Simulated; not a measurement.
## What a change of settings does to a run on MnAu

Structure from Materials Project entry mp-12675 (possibly hypothetical), not relaxed further. The listed cell was then made from it by scaling, straining or moving an atom.

First run: DFT, PBE, all-electron LAPW, scalar-relativistic.

Command: `dft run input.yaml --threads 1 --pin off --max-ram 3072MiB --backend cpu --events-out ev --progress --plain --runs-dir out` The run took 2.3 min on 1 thread of Intel(R) Xeon(R) Platinum 8375C CPU @ 2.90GHz (Ice Lake), on a shared host.

```yaml
crystal:
  lattice:
    - [3.212912894, 0.0, 0.0]
    - [0.0, 3.212912894, 0.0]
    - [0.0, 0.0, 3.260215055]
  atoms:
    - { symbol: Mn, position: [0.5, 0.5, 0.5], spin: 4.0 }
    - { symbol: Au, position: [0.0, 0.0, 0.0] }
magnetization:
  spin_polarized: true
kpoints:
  mp_grid: { grid: [10, 10, 10] }
scf:
  occupations: { method: fermi_dirac, width: 0.03 }
hamiltonian:
  xc: pbe
  pseudopotentials: { kind: all_electron, lapw: { basis_error: 0.00025 } }
output:
  forces: true
  stress: true
  eigenvalues: true
```

Result: converged; pressure -1.01 GPa; moment 4.21 μB; 11 SCF iterations.

Spin–orbit coupling is left out, though it moves levels of the heavy atoms by tenths of an eV or more.

The input is then changed:

```diff
@@ -7,8 +7,9 @@
     - { symbol: Mn, position: [0.5, 0.5, 0.5], spin: 4.0 }
     - { symbol: Au, position: [0.0, 0.0, 0.0] }
+  symmetry: { detect: false }
 magnetization:
   spin_polarized: true
 kpoints:
-  mp_grid: { grid: [10, 10, 10] }
+  mp_grid: { grid: [8, 8, 8] }
 scf:
   occupations: { method: fermi_dirac, width: 0.03 }
```

(1) Predict the outcome of the changed run.

## Answers

(1) It converged; pressure -1.45 GPa; moment 4.10 μB; 11 SCF iterations.
